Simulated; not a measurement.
**InAgSe₂: levels and charges under dearer methods**

A database entry relaxed whole under r2SCAN at zero pressure (I-42d, No. 122):

```
In Ag Se
1.0
     0.00000    6.14857    0.00000
     6.14857    0.00000    0.00000
     3.07429    3.07429   -5.94055
In Ag Se
2 2 4
Direct
  0.50000 0.50000 0.00000
  0.25000 0.75000 0.50000
  0.00000 0.00000 0.00000
  0.75000 0.25000 0.50000
  0.37500 0.38175 0.75000
  0.61825 0.12500 0.25000
  0.87500 0.86825 0.75000
  0.13175 0.62500 0.25000
```

Single points on this cell with plane-wave PAW DFT (r2SCAN 500 eV, hybrids 420 eV; fermi-dirac occupations of width 0.020 eV; no moments): r2SCAN on a 6×6×6 Γ-centred mesh; r2SCAN with spin-orbit coupling on a 4×4×4 Γ-centred mesh; HSE06 on a 4×4×4 Γ-centred mesh; PBE0 on a 4×4×4 Γ-centred mesh.

**Question.** What does each level give for gap and charges?

**Answer.** The runs give:

```json
{"level": "r2SCAN", "gap (eV), or kind": "0.39", "pressure (GPa)": "0.0", "Bader charge of In (e)": "+1.15", "Bader charge of Ag (e)": "+0.34", "Bader charge of Se (e)": "-0.74"}
{"level": "r2SCAN with spin-orbit coupling", "gap (eV), or kind": "0.36", "pressure (GPa)": "0.0", "Bader charge of In (e)": "+1.14", "Bader charge of Ag (e)": "+0.33", "Bader charge of Se (e)": "-0.74"}
{"level": "HSE06", "gap (eV), or kind": "0.92", "pressure (GPa)": "0.2", "Bader charge of In (e)": "+1.16", "Bader charge of Ag (e)": "+0.32", "Bader charge of Se (e)": "-0.74"}
{"level": "PBE0", "gap (eV), or kind": "1.51", "pressure (GPa)": "0.1", "Bader charge of In (e)": "+1.16", "Bader charge of Ag (e)": "+0.32", "Bader charge of Se (e)": "-0.74"}
```

Under r2SCAN the gap is 0.39 eV, over mesh and band path. HSE06 moves it by +0.53 eV and PBE0 by +1.12 eV; PBE0 keeps its exact exchange at long range, which widens the gap over HSE06's by 0.59 eV on their common mesh. Spin-orbit coupling moves the r2SCAN gap by -0.03 eV.

Caveats: the relaxation kept the start's symmetry; HSE06 is read on its mesh and at the zone's corners, PBE0 on its mesh alone; hybrid pressures are good to a few tenths of a GPa; pressure is positive in compression.

Cost: 5 timed runs behind this (inputs of 8 atoms) needed 3 to 19 min of wall time each (median 9.3 min), on 2 threads of Intel Xeon Platinum 8259CL (Skylake/Cascade Lake). Launch command: `dft run input.yaml --threads 2 --pin off --max-ram 5632MiB --backend cpu --events-out ev --progress --plain --runs-dir out`. The hosts were shared with other jobs. The program was a development build.
